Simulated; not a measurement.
# Notes on NiI2

```
Ni I
1.0
     1.94076    1.12050    6.52069
    -1.94076    3.36150    0.00000
     5.82228   -1.12050   -6.52069
Ni I
2 4
Direct
  0.00000 0.00000 0.00000
  0.50000 0.00000 0.50000
  0.00000 0.75000 0.25000
  0.50000 0.75000 0.75000
  0.00000 0.25000 0.75000
  0.50000 0.25000 0.25000
```

Method: r2SCAN, spin-orbit coupling; PAW, plane waves to 500 eV, 3×6×3 Γ-centred mesh, fermi-dirac occupations (width 0.0263 eV), atoms fixed.

Magnetic state (reached from a saved solution, and it need not be the lowest): Ni1 along (0.92, -0.09, -0.37), Ni2 along (0.92, -0.09, -0.37).

- Stress: The pressure is 0.6 GPa (compression positive), so with the atoms held at these fractions the cell would first expand. The principal stresses -1.1, 1.5, 1.5 GPa differ, so its shape would change too.
- Formation energy: -0.29 eV an atom against the elements' usual phases (free molecules for gases, crystals otherwise, with no correction for O₂ or N₂), so it is bound against them; other compounds may still compete. Relaxing would lower it.
- Forces: The largest is on I3 (and as large on other atoms): 0.72 eV/Å, components (0.00, 0.00, 0.72). It makes 54° with the line to a nearest neighbour, Ni2 at 2.77 Å.
- Electronic structure: The gap is 0.62 eV, indirect (the least direct gap found is 0.95 eV).

Origin: a database entry at a rescaled volume. Caveats: gaps of Fe, Co and Ni magnets come out low on these datasets.

Cost: the run behind this (6 atoms in its input) took 11 min of wall time on 2 threads (processor not recorded). The program was a development build.
